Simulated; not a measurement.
NiSe (Sederholmite):

```xyz
4
Lattice="3.6613 0.0000 0.0000 -1.8307 3.1708 0.0000 0.0000 0.0000 5.3562" Properties=species:S:1:pos:R:3 pbc="T T T"
Se    1.8307    1.0569    4.0171
Se    0.0000    2.1139    1.3391
Ni    0.0000    0.0000    2.6781
Ni    0.0000    0.0000    0.0000
```

* Program: an electronic-structure code
* Task: relaxation of cell and atoms
* Functional: RPBE
* Potentials or basis: built-in PAW
* Cutoff: 420 eV (not typed: the program's choice for these potentials)
* k mesh: 8 × 8 × 5
* Occupations: fermi-dirac, width 0.05 eV
* Spin: collinear spin, ferromagnetic start
* Starting moments: [0.0, 0.0, 1.0, 1.0] μB

At the start: volume 15.55 Å³/atom.

Problem. How do energy, volume and symmetry change on relaxing?

Solution. It ends after 4 steps and the volume is 15.96 Å³/atom (+2.7 %); space group P6_3/mmc (No. 194, to 0.05 Å); moment 0.00 μB per cell.

Step by step:
```tsv
step	energy change (eV)	largest force (eV/Å)	volume (Å³)
1	0.0000	0.0000	62.18
2	-0.0225	0.0000	63.49
3	-0.0241	0.0000	63.84
4	-0.0244	0.0000	63.84
```

Final structure:
```yaml
crystal:
  lattice:
    - [3.72684, 0.00000, 0.00000]
    - [-1.86342, 3.22754, 0.00000]
    - [0.00000, 0.00000, 5.30776]
  atoms:
    - { symbol: Se, position: [0.66667, 0.33333, 0.75000] }
    - { symbol: Se, position: [0.33333, 0.66667, 0.25000] }
    - { symbol: Ni, position: [0.00000, 0.00000, 0.50000] }
    - { symbol: Ni, position: [0.00000, 0.00000, 0.00000] }
```

Caveat: the plane-wave basis is chosen anew once the cell has moved, so the energies of steps on either side of that aren't comparable; the PAW data sets come from PBE, with cores solved anew for the run's functional, which leaves a small shift of forces and pressure; the starting moments weren't kept.

The RPBE cell relaxation behind this (4 atoms in its input) needed 7.6 s of wall time on 2 threads of AMD EPYC 9R45 (Zen 5), with a peak memory of 0.49 GiB. The command was `dft run input.yaml --threads 2 --pin off --max-ram 5632MiB --backend cpu --events-out ev --progress --plain --runs-dir out`. The host was shared with other jobs. The program was a development build.
